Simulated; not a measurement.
Runs of the program on LiPd. Symmetry: Pm-3m, No. 221, cubic system. The conventional cell has a = 2.977 Å, b = 2.977 Å, c = 2.977 Å, α = 90.00°, β = 90.00°, γ = 90.00°. Pd (site symmetry m-3m) is surrounded by 8 Li at 2.58 Å. Around Li (site symmetry m-3m) lie 8 Pd at 2.58 Å.

```tsv
task	level	U	cell	k mesh	hubbard projectors	double counting	points for each segment of the path	gap on the mesh (eV)	pressure (GPa)
single point	PBEsol+U	Pd d U = 2 eV	as given	9 × 9 × 9	ortho-atomic (the default)	fll (the default)	-	none	-2.9
single point	PBEsol+U	Pd d U = 4 eV	as given	9 × 9 × 9	ortho-atomic (the default)	fll (the default)	-	none	(a)
band structure	LDA	-	as given	7 × 7 × 7	-	-	14	none	-6.5
single point	PBEsol	-	as given	9 × 9 × 9	-	-	-	none	-2.9
single point	PBEsol+U	Pd d U = 5 eV	as given	9 × 9 × 9	ortho-atomic (the default)	fll (the default)	-	none	(b)
single point	PBEsol+U	Pd d U = 8 eV	as given	9 × 9 × 9	ortho-atomic (the default)	fll (the default)	-	none	-1.9
relaxation of cell and atoms	LDA	-	relaxed	7 × 7 × 7	-	-	-	none	0.0
single point	PBEsol+U	Pd d U = 6 eV	as given	9 × 9 × 9	ortho-atomic (the default)	fll (the default)	-	none	-2.3
```

Alike in all rows: potentials or basis built-in PAW; no spin polarisation; cutoff (eV) 420; smearing fermi-dirac 0.05 eV.

Question: Estimate the missing entries.

Answer: (a) -2.6; (b) -2.5.

Caveats: the PAW data sets come from PBE, with cores solved anew for the run's functional, which leaves a small shift of forces and pressure; U without spin polarisation on a metal has little footing (some runs); the U is typed as a test and isn't derived for this compound (some runs); the plane-wave basis is chosen anew once the cell has moved, so the energies of steps on either side of that aren't comparable (some runs).

A k mesh can miss the band edges, and the runs leave out spin-orbit coupling on Pd.

A gap of «none» marks a metal or a gap under the smearing width.

Wall times with 2 atoms in the input: PBEsol single point, 0.5 s; PBEsol+U single point (5 runs), 0.85 to 0.96 s each; LDA band structure, 0.88 s; LDA cell relaxation, 2.1 s. They ran on 2 threads of Arm Neoverse V2. Launch command: `dft run input.yaml --threads 2 --pin off --max-ram 5632MiB --backend cpu --events-out ev --progress --plain --runs-dir out`. The times give a sense of scale, and aren't a controlled comparison. The hosts were shared, and the program was a development build.
